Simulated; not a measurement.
## Al₃Cu: what symmetry allows forces and stress to be

```xyz
4
Lattice="4.0267 0.0785 -0.0785 0.0785 4.0267 0.0785 -0.0785 0.0785 4.0267" Properties=species:S:1:pos:R:3 pbc="T T T"
Al   -0.0656    1.9933    2.1118
Al    2.0334    0.1441    2.0334
Al    2.1118    1.9933   -0.0656
Cu   -0.0529    0.0529   -0.0529
```

Method: DFT PBEsol, scalar-relativistic, plane waves, PAW.

Settings: cutoff 420 eV, Γ-centred mesh 9×9×9 on the computed 4-atom cell, Gaussian smearing of 0.10 eV; no spin polarisation.

This distorted cell has space group R3m, with 6 operations.

Question: Without a calculation: in which directions can each atom feel a force?

Answer: A force must be left unchanged by every operation that keeps its atom in place, so it lies in the space that those operations leave fixed. Atoms that the group maps onto each other feel forces of one size.
```
atom site symmetry operations at the site equivalent to atom allowed force (Cartesian)
 Al1             .m                       2                   1   in the plane normal to (0.00, 0.71, 0.71)
 Al2             .m                       2                   1  in the plane normal to (0.71, 0.00, -0.71)
 Al3             .m                       2                   1   in the plane normal to (0.71, 0.71, 0.00)
 Cu4             3m                       6                   4                  along (-0.58, 0.58, -0.58)
```

That leaves 3 independent force components of 12, tied by 1 condition that the forces sum to zero, so 2 remain. A relaxation in this cell that keeps the symmetry moves the atoms in these directions alone.

Question: And the stress tensor?

Answer: It must be invariant under the point group, which leaves 2 independent components: xx = yy, xx = zz, yy = zz, yz = xy. Further linear relations between components hold in this frame.

Question: Do the computed values obey this?

Answer: Yes. Forces (eV/Å):
```
Al1  0.535  0.378 -0.378
Al2 -0.378 -0.535 -0.378
Al3 -0.378  0.378  0.535
Cu4  0.220 -0.220  0.220
```

Stress (GPa, compression positive, xx yy zz yz xz xy): -6.60 -6.60 -6.60 -0.10 0.10 -0.10. The program imposes the same operations on density, forces and stress, so this confirms the analysis and is no independent test of the calculation.

Time and hardware: the PBEsol single point behind this (4 atoms in its input) took 4.1 s (wall time) on one thread (processor not recorded). Command: `dft run input.yaml --threads 1 --pin off --max-ram 1331MiB --backend cpu --events-out ev --progress --plain --runs-dir out`. The program was a development build.
